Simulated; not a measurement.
## HBr

Method: PBE, scalar-relativistic; no spin polarisation; PAW, 420 eV, 10×10×10 k-mesh, Gaussian smearing of 0.05 eV; PAW files: the program's generated set soft_2.

```cif
data_structure
_symmetry_space_group_name_H-M 'P 1'
_symmetry_Int_Tables_number 1
_cell_length_a 3.4511
_cell_length_b 3.4511
_cell_length_c 3.4511
_cell_angle_alpha 60.000
_cell_angle_beta 60.000
_cell_angle_gamma 60.000
_cell_volume 29.06
loop_
_atom_site_label
_atom_site_type_symbol
_atom_site_fract_x
_atom_site_fract_y
_atom_site_fract_z
_atom_site_occupancy
H1 H 0.00000 0.00000 0.00000 1
Br1 Br 0.50000 0.50000 0.50000 1
```

The chain of runs began from a cell as deposited in COD, expanded in volume.

**Question.** Which orbitals carry the states at the Fermi level, and how many states are there?

**Answer.** Within 0.1 eV of it: Br 4p 91 %, H 1s 9 % (shares among the projected shells). The Fermi level sits on a steep edge: the density of states is 1.1, 1.0 and 0.6 states/eV per cell at −0.1, 0 and +0.1 eV.

Density of states (tetrahedra, averaged over 0.4 eV; states/eV per cell of 2 atoms; energy in eV from the Fermi level):

| E (eV) | DOS |
| --- | --- |
| -6.05 | 0.18 |
| -5.65 | 0.52 |
| -5.25 | 0.93 |
| -4.85 | 1.14 |
| -4.45 | 1.16 |
| -4.05 | 0.54 |
| -3.65 | 0.32 |
| -3.25 | 0.57 |
| -2.85 | 0.71 |
| -2.45 | 0.83 |
| -2.05 | 1.02 |
| -1.65 | 1.42 |
| -1.25 | 1.54 |
| -0.85 | 1.64 |
| -0.45 | 1.76 |
| -0.05 | 0.98 |
| 0.35 | 0.21 |
| 0.75 | 0.32 |
| 1.15 | 0.49 |
| 1.55 | 0.89 |
| 1.95 | 1.19 |
| 2.35 | 1.04 |
| 2.75 | 0.53 |
| 3.15 | 0.05 |
| 3.55 | 0.00 |
| 3.95 | 0.00 |

Run time: the PBE single point behind this (2 atoms in its input) took 5.4 s of wall time on 2 threads of Arm Neoverse V2, with a peak memory of 0.26 GiB. The command was `dft run input.yaml --threads 2 --pin off --max-ram 2662MiB --backend cpu --events-out ev --progress --plain --runs-dir out`. The host was shared, and the program was a development build.
